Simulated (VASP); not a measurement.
**CdTe: equation of state with PBE**

Crystal: CdTe.

```
Te Cd
1.0
     4.63327    0.00000    0.00000
    -2.31663    4.01253    0.00000
     0.00000    0.00000    7.60243
Te Cd
2 2
Direct
  0.66667 0.33333 0.87464
  0.33333 0.66667 0.37464
  0.66667 0.33333 0.50036
  0.33333 0.66667 0.00036
```

Measurements of this composition are mostly on another form, of space group No. 216.

```yaml
Program: VASP 6.6.1
Task: equation of state
Functional: PBE
Potentials_or_basis: VASP PAW PBE potentials, release 64 (Te, Cd)
Cutoff: 520 eV
k_mesh: 7 × 7 × 4
Occupations: fermi-dirac, width 0.05 eV
Spin: no spin polarisation
Further_INCAR_settings: ALGO = Normal; EDIFF = 1e-07; NBANDS = 26
```

```
Equilibrium volume                        : 36.38 Å³/atom
Bulk modulus at fixed shape and positions : 35 GPa
Pressure derivative of the bulk modulus   : 4.8
```

Energy against volume, from the lowest point:
| volume (Å³/atom) | energy (meV/atom) |
| --- | --- |
| 33.214 | 35.33 |
| 33.921 | 20.32 |
| 34.628 | 9.73 |
| 35.334 | 3.10 |
| 36.041 | 0.00 |
| 36.748 | 0.06 |
| 37.454 | 2.93 |

All runs of the series together: 9 min on 1 thread of Intel(R) Xeon(R) Platinum 8488C (Sapphire Rapids) (shared host).

Caveat: the cell was scaled at fixed shape and fractional positions, which overstates the stiffness of a crystal with free parameters, most of all of layers and chains. Spin-orbit coupling is left out, which matters for the levels of Te.
